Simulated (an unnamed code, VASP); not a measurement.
## Cross-check of Pd between VASP and the unnamed code

One calculation is typed for both programs; each brings its own data sets. How far apart do they land? The cell is taken from a series of runs on this material, whose earlier steps may have relaxed, scaled, displaced or heated it; both programs get it as it stands.

Main program and level: unnamed code; plane waves, with VASP 6.6.1 beside it; LDA, spin-orbit coupling.

**1. The starting structure**

Symmetry: Fm-3m, No. 225, cubic system. Conventional cell: a = 3.893 Å, b = 3.893 Å, c = 3.893 Å, α = 90.00°, β = 90.00°, γ = 90.00°. Nearest to Pd lie 12 Pd at 2.75 Å.

**2. The unnamed code: relaxation of cell and atoms, LDA, spin-orbit coupling**

The unnamed code runs on its fully relativistic PAW (standard-fr) files.

The relaxed volume is the usual yardstick between codes: in a stiff, nearly cubic crystal its relative difference is about their pressure difference at one cell divided by the bulk modulus.

input.yaml reads:

```yaml
crystal:
  lattice:
    - [0.0, 1.9465, 1.9465]
    - [1.9465, 0.0, 1.9465]
    - [1.9465, 1.9465, 0.0]
  atoms:
    - { symbol: Pd, position: [0.0, 0.0, 0.0] }
kpoints:
  mp_grid: { grid: [14, 14, 14] }
hamiltonian:
  xc: lda
  pseudopotentials: { kind: paw_fr }
scf:
  occupations: { method: gaussian, width: 0.1 }
output:
  forces: true
  stress: true
  eigenvalues: true
basis:
  ecutwfc: 420.0
magnetization:
  noncollinear: true
  spin_orbit: true
relax:
  adjacent_minimum: "off"
  f_tol: 0.01
  max_steps: 50
  cell: { stress_tol: 0.05 }
```

On the command line:

```bash
$ dft run input.yaml --threads 4 --pin off --max-ram 8192MiB --backend cpu --events-out ev --progress --plain --runs-dir out
```

Numbers of over 12 decimals in the logs are rounded to 6 here.

Output:

```text
The last accepted step is kept in <dir> (removed where the run ends without a failure and the disk answers)
Engine: dft, aarch64-unknown-linux-gnu
Pseudopotentials: kind: paw_fr
Pseudopotential: Pd, paw_fr, valence charge 18, recommended cutoff 420 eV (normal), Pd.paw#standard-fr
Functional definition: SPW92
  exchange = slater_x
  correlation = pw_c
non-collinear run that drives no moment, with spin-orbit: no starting moment large enough to seed its density (crystal.atoms[].spin), no starting occupations that ask for one, no magnetisation constraint and no magnetic field, so the semilocal B_xc is pinned to zero
Crystal: 1 atoms, lattice volume = 14.750 Å³
Basis set: ecut = 420 eV, 283 PW (Γ)
Bands: 26, of which v1, the nominal top of the filled ones, is band 18 counted from 1 (17 counted from 0)
Symmetry: 48 space group operations + 48 with time reversal
Magnetic group: BNS 225.117 (UNI 1619), of the structure as read, at distance tolerance 2.5e-5 Å
k-points: 104 of 2744
Projection manifold: j_resolved (fully-relativistic pseudo-atomic orbitals)
Non-local potential: Pd, projectors of the file, l = 0: 2, l = 1: 4, l = 2: 4, l = 3: 2
PAW form: soft (Blöchl's): semilocal exchange-correlation on the pseudo side does not see the compensation charge
PAW frozen core: Pd, regenerated for the run's functional, and the local potential with it (the file was generated under x = pbe(κ = 0.804, μ = 0.219515), c = pbe(β = 0.066725))
PAW one-centre angular grid: Pd, 590 points (default); XC on 64 Gauss nodes
Initial density: superposition of atomic densities (chi_scale 0.1, normalization cell)
Initial wavefunctions: pseudopotential atomic-orbital guess
Functional: x = slater, c = lda
SCF iter   1: F=—  HF=-6847.851144 eV  |F-HF|=—  |Δ(HF+E_count)|=         —  Δρ=1.75e-1  dr2=4.45e0  dr2_m=0.00e0 (ungated)  ethr=3.10e-3  |M|=0.00e0 ∫|m|=0.00e0 μB  |m|>n=0.0e0 m-floor=0.0e0 τ_xc=0.0e0  β_m=0.30  ⟨swp⟩=6.1  Hψ=6352  notcnv=0  defer=50
preconditioner: auto → none  [metal: Δε(μ)=0.015 eV  Ē_g=13.493 eV  σ=0.100 eV  W_gap=0.09  n_scr=8 (ndim 8)  ℏωp=30.6 eV  f_vac=0.000  D(μ)=2.10/eV (n_scr^D=26)  sad-step TF]
SCF iter   2: F=—  HF=-6847.004218 eV  |F-HF|=—  |Δ(HF+E_count)|=   8.47e-1  Δρ=1.02e-1  dr2=1.51e0  dr2_m=0.00e0 (ungated)  ethr=3.10e-3  |M|=0.00e0 ∫|m|=0.00e0 μB  |m|>n=0.0e0 m-floor=0.0e0 τ_xc=0.0e0  β_m=0.50  ⟨swp⟩=2.4  Hψ=2581  notcnv=0  defer=292
SCF iter   3: F=—  HF=-6846.568076 eV  |F-HF|=—  |Δ(HF+E_count)|=   4.36e-1  Δρ=1.82e-2  dr2=1.84e-2  dr2_m=0.00e0 (ungated)  ethr=3.10e-3  |M|=0.00e0 ∫|m|=0.00e0 μB  |m|>n=0.0e0 m-floor=0.0e0 τ_xc=0.0e0  β_m=0.68  ⟨swp⟩=2.1  Hψ=2112  notcnv=0  defer=290
SCF iter   4: F=—  HF=-6846.568859 eV  |F-HF|=—  |Δ(HF+E_count)|=   7.84e-4  Δρ=1.79e-3  dr2=4.37e-4  dr2_m=0.00e0 (ungated)  ethr=1.02e-4  |M|=0.00e0 ∫|m|=0.00e0 μB  |m|>n=0.0e0 m-floor=0.0e0 τ_xc=0.0e0  β_m=0.84  ⟨swp⟩=2.0  Hψ=2834  notcnv=0  defer=288
SCF iter   5: F=—  HF=-6846.568874 eV  |F-HF|=—  |Δ(HF+E_count)|=   1.48e-5  Δρ=7.43e-4  dr2=7.12e-5  dr2_m=0.00e0 (ungated)  ethr=2.43e-6  |M|=0.00e0 ∫|m|=0.00e0 μB  |m|>n=0.0e0 m-floor=0.0e0 τ_xc=0.0e0  β_m=0.87  ⟨swp⟩=2.2  Hψ=1858  notcnv=0  defer=288
SCF iter   6: F=—  HF=-6846.568860 eV  |F-HF|=—  |Δ(HF+E_count)|=   1.43e-5  Δρ=1.26e-4  dr2=1.98e-6  dr2_m=0.00e0 (ungated)  ethr=3.96e-7  |M|=0.00e0 ∫|m|=0.00e0 μB  |m|>n=0.0e0 m-floor=0.0e0 τ_xc=0.0e0  β_m=0.93  ⟨swp⟩=2.5  Hψ=1773  notcnv=0  defer=288
SCF iter   7: F=-6846.568860 eV  HF=-6846.568860 eV  |F-HF|=1.34e-8  |Δ(HF+E_count)|=   1.78e-7  Δρ=1.49e-5  dr2=2.80e-8  dr2_m=0.00e0 (ungated)  ethr=5.56e-10  |M|=0.00e0 ∫|m|=0.00e0 μB  |m|>n=0.0e0 m-floor=0.0e0 τ_xc=0.0e0  ⟨swp⟩=7.3  Hψ=6755  notcnv=0
SCF 1 converged in 7 iterations: F = -6846.568860 eV  dr2 = 2.80e-8
  greatest PAW one-centre occupation: 0.998 electrons in one spin orbital (limit 2), on the Pd atom at site 0 (counted from 0), in its partial waves of l = 0
relax step   1: F+E_penalty+E_count = -6846.56885965 eV  Δ(F+E_penalty+E_count) = +0.000e0 eV  max|allowed force component| = 0.000e0 eV/Å  Δτ_max = 0.0000 Å  P = -8.124 GPa  Ω = 14.750 Å³  (7 SCF iters, dr2 threshold 1.00e-7 eV, accepted)
[...]
relax step   3: F+E_penalty+E_count = -6846.58430183 eV  Δ(F+E_penalty+E_count) = -1.098e-2 eV  max|allowed force component| = 0.000e0 eV/Å  Δτ_max = 0.0000 Å  P = -0.640 GPa  Ω = 14.208 Å³  energy of the carried Pulay correction = +9.978e-5 eV  (5 SCF iters, dr2 threshold 1.00e-7 eV, accepted)
[...]
relax step   4: F+E_penalty+E_count = -6846.58439046 eV  Δ(F+E_penalty+E_count) = -8.862e-5 eV  max|allowed force component| = 0.000e0 eV/Å  Δτ_max = 0.0000 Å  P = -0.045 GPa  Ω = 14.170 Å³  energy of the carried Pulay correction = +1.069e-4 eV  (4 SCF iters, dr2 threshold 1.00e-7 eV, accepted)
[...]
relax step   5: F+E_penalty+E_count = -6846.58427459 eV  Δ(F+E_penalty+E_count) = +1.159e-4 eV  max|allowed force component| = 0.000e0 eV/Å  Δτ_max = 0.0000 Å  P = -0.037 GPa  Ω = 14.170 Å³  stress off target by 3.70e-2 GPa  SCF on the basis re-selected at this cell (its energy is not comparable with the rows above)  (5 SCF iters)
basis re-selected at this cell: Δ(F+E_penalty+E_count) = +1.159e-4 eV, ΔP = +0.008 GPa vs the last step (what re-selecting the basis moved, of the pressure what is left beyond the Pulay correction that the steps carried, after the strain that the cell walked since its last selection, with what the two solves' SCF thresholds leave and, on support functions, any second-order correction that the steps lacked; it is no measure of the basis error at this ecutwfc). This SCF's stress stands 3.70e-2 GPa from its target on what of the cell is left free (relax.cell.stress_tol is 5.00e-2 GPa) and its largest allowed force component is 0.00e0 eV/Å (relax.f_tol is 1.00e-2 eV/Å): [rest of the remark cut]
SCF converged after 5 iterations
Magnetization: |M| = 0.0000 μB,  M = (+0.0000, +0.0000, +0.0000) μB
Absolute magnetization: 0.0000 μB (∫|m|)
  site 0: m = (+0.0000, +0.0000, +0.0000) μB, |m| = 0.0000 μB  (R = 1.12 Å)
Free energy (F): -6846.584275 eV
Harris-Foulkes:  -6846.584275 eV  (|F-HF|=2.73e-12)
Internal energy: -6846.569817 eV  (E = F + TS)
E sigma→0 (E₀):  -6846.577046 eV
Entropy (-TS):   -0.014458 eV (-14.458 meV/atom)
Fermi energy:    20.574457 eV
--- Per-component energies (eV) ---
  E_band       = -125.825913
  E_kinetic    = 514.241881
  E_local      = -1694.736846  (includes V_loc(G=0)·N_el)
  E_nonlocal   = 221.568061
  E_hartree    = 688.189428
  E_xc         = -168.192051
  E_vxc        = -212.002789  (∫ρ·V_xc dr)
  E_paw        = -3623.997353  (= ΣΔE_a)
  E_vpaw       = -331.275356  (= ΣTr[D̂ρ^β])
  E_aug_tail   = 0.000191  (compensation charges beyond the density's cutoff)
  E_ewald      = -2784.327437
  E_core_change = 0.684310  (= ΣΔE_core)
  E_smearing   = -0.014458  (= −TS)
  E_closure    = 0.000000  (closes the sum)
  Σ components = -6846.584275   (vs F -6846.584275, Δ=0.00e0)
--- Forces (eV/Å), atoms counted from 1 ---
  atom   1  Pd     0.00000000    -0.00000000    -0.00000000
  max |Σ_I F_I| component: 2.30e-31 eV/Å
--- Stress (GPa, compression-positive) ---
       -0.037030      -0.000000      -0.000000
       -0.000000      -0.037030       0.000000
       -0.000000      -0.000000      -0.037030
  P = ⅓ Tr σ = -0.0370 GPa (-0.370 kbar)
--- Band table (eV; the first three rows and the last of 104) ---
  k-point 0: bands = [... 14 lower, 17.6852, 17.6852, 19.2847, 19.2847, 19.2847, 19.2847, 37.5492, 37.5492, ... 4 higher]
  k-point 1: bands = [... 14 lower, 17.7220, 17.7220, 19.2395, 19.2395, 19.2649, 19.2649, 37.7672, 37.7672, ... 4 higher]
  k-point 2: bands = [... 14 lower, 17.8756, 17.8756, 19.1533, 19.1533, 19.2566, 19.2566, 38.1311, 38.1311, ... 4 higher]
  k-point 103: bands = [... 14 lower, 19.2432, 19.2432, 20.8934, 20.8934, 28.5966, 28.5966, 30.5686, 30.5686, ... 4 higher]
--- Relaxed structure (4 steps of the walk, 4 accepted, 1 SCFs on fresh bases) ---
  F+E_penalty+E_count = -6846.58427459 eV   max|allowed force component| = 0.000e0 eV/Å   (the final SCF, on the basis selected at the relaxed cell)
  cell:  # Å, volume = 14.1696 Å³
    - [0, 1.920626, 1.920626]
    - [1.920626, 0, 1.920626]
    - [1.920626, 1.920626, 0]
  atoms:
    - { symbol: Pd, position: [0.0, 0.0, 0.0] }
```

The job ended after 9 s (4 threads of Arm Neoverse V1, shared host; peak memory 0.4 GiB).

In the SCF lines HF is the Harris–Foulkes energy and dr2 the Hartree energy of the density residual, in eV; the loop may stop once dr2 is under the threshold and the program's other checks hold. Hψ counts applications of the Hamiltonian.

[end of part 1 of 2]

[Lines on the potential files, build, host, timing and source positions are cut from VASP's logs without a mark.]

[Logs are printed without paths, hosts, clocks, repeated set-up lines and the standing remarks that a program may print on its own settings, such as how far it seeks lower states.]

[Hosts, paths, dates, database ids (printed as entryN), source tags and the programs' standing remarks are cut or masked in the printed files.]

[VASP runs that did not converge can be left out without a line of their own.]
